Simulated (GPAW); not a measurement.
The system is CuCl.

```
CELL_PARAMETERS angstrom
3.91000 0.00000 0.00000
-1.95500 3.38616 0.00000
0.00000 0.00000 6.42000
ATOMIC_POSITIONS crystal
Cu 0.66667 0.33333 0.50000
Cu 0.33333 0.66667 0.00000
Cl 0.66667 0.33333 0.88500
Cl 0.33333 0.66667 0.38500
```

Base run:

* Program: GPAW 26.7.0
* Functional: PBEsol
* Potentials or basis: PAW data sets generated in the run's folder for this functional
* Cutoff: 600 eV
* Basis: pw
* k mesh: 7 × 7 × 4
* Occupations: fermi-dirac, width 0.05 eV
* Spin: no spin polarisation
* Hubbard terms: Cu d U = 6 eV

Its results: band gap on the k mesh 1.62 eV, direct; pressure -3.9 GPa; largest force 0.080 eV/Å.

Task: The run is repeated on the same cell with these changes: hubbard terms from Cu d U = 6 eV to Cu d U = 2 eV. What comes out?

Result: Band gap on the k mesh 0.75 eV, direct; pressure -4.9 GPa; largest force 0.055 eV/Å.

Caveats: with these Cu and Au data sets, volumes or pressures lay over 1.5 % or 2 GPa off other programs in two to four cells of ten.

Of two timed runs behind this (PBEsol+U band structure; inputs of 4 atoms), the shorter needed 4.7 min of wall time and the longer 4.9 min, on one thread of Intel Xeon at 2.5 GHz (Skylake/Cascade Lake). The hosts were shared, so the times are rough.
